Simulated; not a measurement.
# SnS: one run, from forces to fields

Aim: for SnS, a database structure at a slightly changed volume, find gap or metal, charges, bonding, and the stress on the cell. The atoms and the cell stay fixed.

Program: an electronic-structure code. Level of theory: DFT, PBE, no spin polarisation, plane waves, PAW. These are calculated values, not measurements.

## 1. The system as given

It takes space group Pnma (No. 62, orthorhombic). The conventional cell has a = 11.476 Å, b = 4.118 Å, c = 4.238 Å, α = 90.00°, β = 90.00°, γ = 90.00°. Around S (site symmetry m) lie 3 Sn at 2.61 to 2.80 Å. Sn (site symmetry m) has 3 S at 2.61 to 2.80 Å as nearest neighbours.

In its conventional cell, by symmetry (the run takes the cell typed in the input):

```cif
data_structure
_symmetry_space_group_name_H-M 'Pnma'
_symmetry_Int_Tables_number 62
_cell_length_a 11.4755
_cell_length_b 4.1181
_cell_length_c 4.2379
_cell_angle_alpha 90.000
_cell_angle_beta 90.000
_cell_angle_gamma 90.000
_cell_volume 200.27
loop_
_atom_site_label
_atom_site_type_symbol
_atom_site_symmetry_multiplicity
_atom_site_Wyckoff_symbol
_atom_site_fract_x
_atom_site_fract_y
_atom_site_fract_z
_atom_site_occupancy
S1 S 4 c 0.84990 0.25000 0.48100 1
Sn1 Sn 4 c 0.12320 0.25000 0.07650 1
```

Its first density is an earlier solution for the same cell, read from a checkpoint.

## 2. Self-consistent run

Input file input.yaml:

```yaml
crystal:
  lattice:
    - [4.2379, 0.0, 0.0]
    - [0.0, 11.475549, 0.0]
    - [0.0, 0.0, 4.118112]
  atoms:
    - { symbol: S, position: [0.481, 0.8499, 0.25] }
    - { symbol: S, position: [0.519, 0.1501, 0.75] }
    - { symbol: S, position: [0.981, 0.6501, 0.75] }
    - { symbol: S, position: [0.019, 0.3499, 0.25] }
    - { symbol: Sn, position: [0.0765, 0.1232, 0.25] }
    - { symbol: Sn, position: [0.9235, 0.8768, 0.75] }
    - { symbol: Sn, position: [0.5765, 0.3768, 0.75] }
    - { symbol: Sn, position: [0.4235, 0.6232, 0.25] }
  symmetry: { tolerance: 0.0003 }
kpoints:
  mp_grid: { grid: [6, 3, 6], shift: [0, 0, 0] }
  band_path:
    path:
      - [0.0, 0.0, 0.0]
      - [0.0, 0.5, 0.0]
      - [0.0, 0.5, 0.5]
      - [0.0, 0.0, 0.5]
      - [0.0, 0.0, 0.0]
      - [0.5, 0.0, 0.0]
      - [0.5, 0.5, 0.0]
      - [0.5, 0.5, 0.5]
      - [0.5, 0.0, 0.5]
      - [0.5, 0.0, 0.0]
      - [0.0, 0.5, 0.0]
    npoints: 6
magnetization:
  spin_polarized: false
scf:
  occupations: { method: fermi_dirac }
  lower_state_search: "off"
  max_iter: 200
hamiltonian:
  pseudopotentials: { kind: paw }
  xc: pbe
basis:
  ecutwfc: 420
  fft_grid_basis: typed
output:
  forces: true
  stress: true
  eigenvalues: true
  bader: true
  populations: true
  elf: true
  write_potential: true
  volumetric_format: npy
  dos:
    e_range: [-12, 8]
    de: 0.05
    projected: { site_lists: { S: [S], Sn: [Sn] } }
checkpoint:
  read: saved_state
```

Before running it: what results should come out? Wanted: largest force; pressure; gap; least direct gap; Bader charges.

**Answer**, as computed:

```
                                      quantity                value
                                 largest force     0.211 eV/Å on Sn
                                      pressure             -0.5 GPa
formation energy (elements from separate runs)        -0.45 eV/atom
                           gap (mesh and path)    0.76 eV, indirect
                              least direct gap              0.83 eV
                                 Bader charges  S -0.98, Sn +0.98 e
```

There is a gap of 0.76 eV, with the least direct gap at 0.83 eV; within 0.7 eV of the edges the states project mainly on S p (61 %), Sn s (23 %) and Sn p (14 %) below and Sn p (65 %) and S p (12 %) above. A semilocal functional usually gives too small a gap. Set against separate runs on the elements (alpha-S8 (Fddd), alpha-Sn (diamond)), it forms at -0.45 eV per atom, a bound cell by that test. Sn feels the largest force, 0.21 eV/Å, so the positions are not relaxed. By Bader's partition Sn gives up most (+0.98 e) and S takes most (-0.98 e).

Against the measured gap of SnS, 1.16 eV (indirect; 20 K; “Linear dichroism of the optical properties of SnS and SnSe van der Waals crystals”, 2024, arxiv:2409.17412), the calculated 0.76 eV is off by -34.2 %. 2 values of this kind are on record (1.09 to 1.16 eV); this one was drawn at random. The calculation is for zero temperature, without spin-orbit coupling, at a pressure of -0.5 GPa, and reads a Kohn-Sham gap on the points sampled.

**Sources of the measured values.**

“Linear dichroism of the optical properties of SnS and SnSe van der Waals crystals”, 2024, arxiv:2409.17412 reports, for a bulk crystal of SnS at 20 K: band gap 1.16 eV (indirect).

Timing: the run behind this (8 atoms in its input) took 1.8 min of wall time on one thread (processor not recorded). The program was a development build.
